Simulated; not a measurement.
## ScB2: do energies and stresses tell the same story?

These are results of DFT PBEsol, scalar-relativistic, plane waves, PAW, not measurements.

Plane waves to 420 eV, a k mesh through Γ of 18×18×12 on the computed 3-atom cell and Gaussian smearing (0.10 eV); no spin polarisation.

Relaxed cell: P6/mmm, a = 3.126 Å, b = 3.126 Å, c = 3.484 Å, α = 90.00°, β = 90.00°, γ = 120.00°, 3 atoms in the primitive cell. Whether it is the stable form of this composition wasn't checked.

Energies at zero smearing and pressures from the stress tensor, at volumes with shape and atoms relaxed:
```
V (Å³/atom) E − E(first) (meV/atom) P (GPa)
      9.238                     0.00    13.86
      9.532                   -18.47     6.43
      9.827                   -24.22     0.00
     10.122                   -18.95    -5.56
     10.417                    -4.16   -10.37
```

Q: Check P = −dE/dV between neighbouring volumes, and get the bulk modulus from the pressures alone.

A: With 1 eV/Å³ = 160.2 GPa:
```
middle V (Å³/atom)  −ΔE/ΔV (GPa) mean P (GPa)
             9.385        10.039        10.142
             9.680         3.122         3.212
             9.975        -2.863        -2.780
            10.269        -8.039        -7.964
```

The two differ by 0.10 GPa at most. The mean of two end pressures misses the average over a step by about ΔV² P″/12, up to 0.09 GPa here; with that taken off 0.02 GPa remains. Around V = 9.827 Å³/atom, the two neighbours give B = −V ΔP/ΔV = 9.827 × 11.98 / 0.590 = 199.7 GPa, against B0 = 199.1 GPa from the Birch–Murnaghan fit of the energies.

Wall times with 3 atoms in the input, where recorded: PBEsol fixed-volume relaxation (4 runs), 48 to 56 s each; PBEsol single point, 75 s; PBEsol cell relaxation, 96 s. They ran on one thread of AMD EPYC 7571. Launch command: `dft run input.yaml --threads 1 --pin off --max-ram 2560MiB --backend cpu --events-out ev --progress --plain --runs-dir out`. Each time covers all that its run computed. The hosts were shared, and the program was a development build.
